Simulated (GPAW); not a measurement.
The system is SiTe2.

```
Te Si
1.0
     3.80047    0.00000    0.00000
    -1.90024    3.29130    0.00000
     0.00000    0.00000    7.07909
Te Si
2 1
Direct
  0.66667 0.33333 0.22659
  0.33333 0.66667 0.77341
  0.00000 0.00000 0.00000
```

The cell comes from a database or a generator and needn't be the stable form of this composition.

```yaml
Program: GPAW 26.7.0
Task: relaxation of cell and atoms
Functional: PBEsol
Potentials_or_basis: PAW data sets generated in the run's folder for this functional
Cutoff: 600 eV
Basis: pw
k_mesh: 7 × 7 × 4
Occupations: fermi-dirac, width 0.05 eV
Spin: no spin polarisation
```

At the start: pressure -1.8 GPa; volume 29.52 Å³/atom.

Task: Where does the relaxation end?

Result: Over 11 steps the energy falls by 9.5 meV/atom and the volume is 27.51 Å³/atom (-6.8 %); space group P-3m1 (No. 164, to 0.05 Å).

The path:
| step | energy change (eV) | largest force (eV/Å) | pressure (GPa) | volume (Å³) |
| --- | --- | --- | --- | --- |
| 1 | 0.0000 | 0.0095 | -1.78 | 88.55 |
| 2 | -0.0056 | 0.0309 | -1.54 | 88.14 |
| 3 | -0.0240 | 0.1560 | 0.24 | 85.28 |
| 4 | -0.0247 | 0.1246 | 0.13 | 85.35 |
| 5 | -0.0257 | 0.0188 | -0.10 | 85.30 |
| 6 | -0.0258 | 0.0138 | -0.10 | 85.25 |
| 7 | -0.0261 | 0.0104 | -0.06 | 84.86 |
| 8 | -0.0266 | 0.0317 | -0.02 | 84.26 |
| 9 | -0.0274 | 0.0482 | 0.05 | 83.17 |
| 10 | -0.0280 | 0.0404 | 0.06 | 82.54 |
| 11 | -0.0285 | 0.0184 | 0.01 | 82.54 |

Final structure:
```
Te Si
1.0
     3.73122    0.00000    0.00000
    -1.86561    3.23133    0.00000
     0.00000    0.00000    6.84616
Te Si
2 1
Direct
  0.66667 0.33333 0.23660
  0.33333 0.66667 0.76340
  0.00000 0.00000 0.00000
```

Caveat: the real-space grid changes only in steps as the cell moves; this functional lacks dispersion, which binds the layers, so the pressure and a relaxed spacing across them are unreliable.

The PBEsol cell relaxation behind this (3 atoms in its input) needed 1.9 min on one thread of AMD EPYC 9R45 (Zen 5). The host was shared with other jobs.
